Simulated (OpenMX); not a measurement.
## MnRh in OpenMX: convergence with ElectronicTemperature

Input of the first run (ElectronicTemperature 3000 K); the others differ in this setting and in those tied to it:

MnRh.dat

```
System.CurrrentDirectory             ./
System.Name                          MnRh
DATA.PATH                            ./DFT_DATA13
level.of.stdout                      1
level.of.fileout                     0
Species.Number                       2
<Definition.of.Atomic.Species
  Rh  Rh7.0-s3p2d1           Rh_CA13
  Mn  Mn6.0-s2p2d1           Mn_CA13
Definition.of.Atomic.Species>

Atoms.Number                         2
Atoms.SpeciesAndCoordinates.Unit     AU
<Atoms.SpeciesAndCoordinates
    1  Rh    2.8763759978    2.8622540366    2.8935639488   7.800  7.200
    2  Mn    0.0143060356   -0.0059594101   -0.0045788518   9.500  5.500
Atoms.SpeciesAndCoordinates>

Atoms.UnitVectors.Unit               AU
<Atoms.UnitVectors
     5.7523263234    0.0000000000    0.0000000000
     0.0000000000    5.7523263234    0.0000000000
     0.0000000000    0.0000000000    5.7523263234
Atoms.UnitVectors>

scf.XcType                           LSDA-CA
scf.SpinPolarization                 on
scf.ElectronicTemperature            3000.0
scf.energycutoff                     400.0
scf.maxIter                          160
scf.EigenvalueSolver                 band
scf.Kgrid                            7 7 7
scf.Mixing.Type                      rmm-diisk
scf.Init.Mixing.Weight               0.01
scf.Min.Mixing.Weight                0.001
scf.Max.Mixing.Weight                0.2
scf.Mixing.History                   40
scf.Mixing.StartPulay                15
scf.criterion                        1.0e-8
scf.stress.tensor                    on
MD.Type                              nomd
```

Potentials or basis: OpenMX 2013 LDA set, Rh7.0-s3p2d1, Mn6.0-s2p2d1, grid cutoff 400 Ry.

Run with:

```console
$ openmx MnRh.dat -nt 1 > MnRh.std
```

The cell isn't the ideal one: atoms moved at random, drawn with an rms of 0.02 Å.

Hardware: 1 thread of Intel(R) Xeon(R) Platinum 8375C CPU @ 2.90GHz (Ice Lake) (shared host).

Question: The values tried are 3000 K, 2000 K, 1200 K, 800 K, 500 K, 300 K, 150 K, 75 K, loosest first. From which on does the pressure stay within 0.1 GPa of the tightest run that finished?

Answer: From 500 K on.

| ElectronicTemperature | energy less the tightest run, at zero smearing (meV/atom) | pressure (GPa) | largest force (eV/Å) | largest site moment (μB) | SCF cycles | CPU time (s) | peak memory (GiB) |
| --- | --- | --- | --- | --- | --- | --- | --- |
| 3000 K | 3.31 | -9.38 | 0.082 | 3.69 | 26 | 150 | 0.61 |
| 2000 K | -3.61 | -9.62 | 0.084 | 3.75 | 28 | 160 | 0.61 |
| 1200 K | -1.97 | -9.95 | 0.083 | 3.75 | 28 | 170 | 0.61 |
| 800 K | -0.84 | -10.11 | 0.081 | 3.75 | 29 | 160 | 0.61 |
| 500 K | -0.39 | -10.19 | 0.079 | 3.75 | 29 | 190 | 0.61 |
| 300 K | -0.25 | -10.21 | 0.078 | 3.75 | 27 | 180 | 0.61 |
| 150 K | -0.14 | -10.22 | 0.078 | 3.75 | 27 | 160 | 0.61 |
| 75 K | 0.00 | -10.21 | 0.078 | 3.75 | 29 | 160 | 0.61 |

Against the tightest run, the energy stays within 1 meV/atom from 800 K on; the largest force stays within 0.005 eV/Å from 1200 K on; the largest site moment stays within 0.02 μB from 2000 K on. The tightest run that finished is the yardstick and may itself not be fully converged.

Caveat, for the tightest run too: the transition metal has a single d function, too few for pressures, volumes and moments; the basis of atomic orbitals isn't converged, which shifts pressures, moduli and gaps.
